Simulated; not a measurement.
PbS (Galena):

```
Pb S
1.0
     0.00000    2.96575    2.96575
     2.96575    0.00000    2.96575
     2.96575    2.96575    0.00000
Pb S
1 1
Direct
  0.00000 0.00000 0.00000
  0.50000 0.50000 0.50000
```

| Item | Value |
| --- | --- |
| Program | unnamed code |
| Task | relaxation of cell and atoms |
| Functional | RPBE |
| Dispersion | D3(BJ) |
| Potentials or basis | built-in PAW |
| Cutoff | 420 eV (not typed: the program's choice for these potentials) |
| k mesh | 8 × 8 × 8 |
| Occupations | fermi-dirac, width 0.05 eV |
| Spin | no spin polarisation |

At the start: volume 26.09 Å³/atom.

Problem. Where does the relaxation end?

Solution. It ends after 6 steps and the volume is 21.74 Å³/atom (-16.7 %); space group Fm-3m (No. 225, to 0.05 Å).

Step by step:
```csv
step,energy change (eV),largest force (eV/Å),volume (Å³)
1,0.0000,0.0000,52.17
2,-0.3255,0.0000,44.91
3,-0.3360,0.0000,42.93
4,-0.3378,0.0000,43.50
5,-0.3378,0.0000,43.47
6,-0.3370,0.0000,43.47
```

Final structure:
```yaml
crystal:
  lattice:
    - [0.00000, 2.79081, 2.79081]
    - [2.79081, 0.00000, 2.79081]
    - [2.79081, 2.79081, 0.00000]
  atoms:
    - { symbol: Pb, position: [0.00000, 0.00000, 0.00000] }
    - { symbol: S, position: [0.50000, 0.50000, 0.50000] }
```

Caveat: the volume moved by over 15 %; the plane-wave basis is chosen anew once the cell has moved, so the energies of steps on either side of that aren't comparable; the volume moved by -17 % from the deposited cell, more than functionals usually miss; the PAW data sets come from PBE, with cores solved anew for the run's functional, which leaves a small shift of forces and pressure.

Timing: the RPBE+D3(BJ) cell relaxation behind this (2 atoms in its input) took 4.3 s of wall time on 2 threads of Arm Neoverse V1, with a peak memory of 0.32 GiB. Launch command: `dft run input.yaml --threads 2 --pin off --max-ram 5632MiB --backend cpu --events-out ev --progress --plain --runs-dir out`. The host was shared, so the time is rough. The program was a development build.
